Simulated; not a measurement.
Phonon dispersion of YB2 at 1.02 times its equilibrium volume

These are results of DFT PBE, scalar-relativistic, plane waves, PAW, not measurements. Cutoff 420 eV, 12×12×12 k-points (Γ-centred), Fermi-Dirac smearing of 0.15 eV. No spin polarisation. Phonons by linear response, acoustic sum rule imposed.

The cell, relaxed in shape and atoms at 1.02 times its equilibrium volume:
```
Y B
1.0
     3.31437    0.00000    0.00000
    -1.65719    2.87033    0.00000
     0.00000    0.00000    3.89110
Y B
1 2
Cartesian
  0.0000 0.0000 0.0000
  0.0000 1.9136 1.9456
  1.6572 0.9568 1.9456
```

In a metal, frequencies and elastic constants depend on the k mesh and the smearing, soft modes and shear constants most. Some empty bands missed the eigensolver's threshold. The q mesh is coarse, so values between its points are rough.

Force constants from linear response on a 3×3×2 q mesh.

**Question.** Is the structure dynamically stable on the q mesh?

**Answer.** Yes, on this mesh: no mode is imaginary.

**Question.** Give the frequencies (cm⁻¹) at the points of high symmetry.

**Answer.**
```csv
point,q,frequencies
M,0.500 0.000 0.000,165 171 224 450 460 490 492 501 656
K,0.333 0.333 0.000,170 186 186 483 483 490 512 512 606
A,0.000 0.000 0.500,166 166 209 299 299 408 546 599 599
L,0.500 0.000 0.500,151 178 218 434 461 475 500 520 642
H,0.333 0.333 0.500,150 211 211 472 472 478 524 524 601
```

Cost: 1 run of about 7.3 core-minutes, on Intel Xeon Platinum 8259CL (Skylake/Cascade Lake) (shared hosts).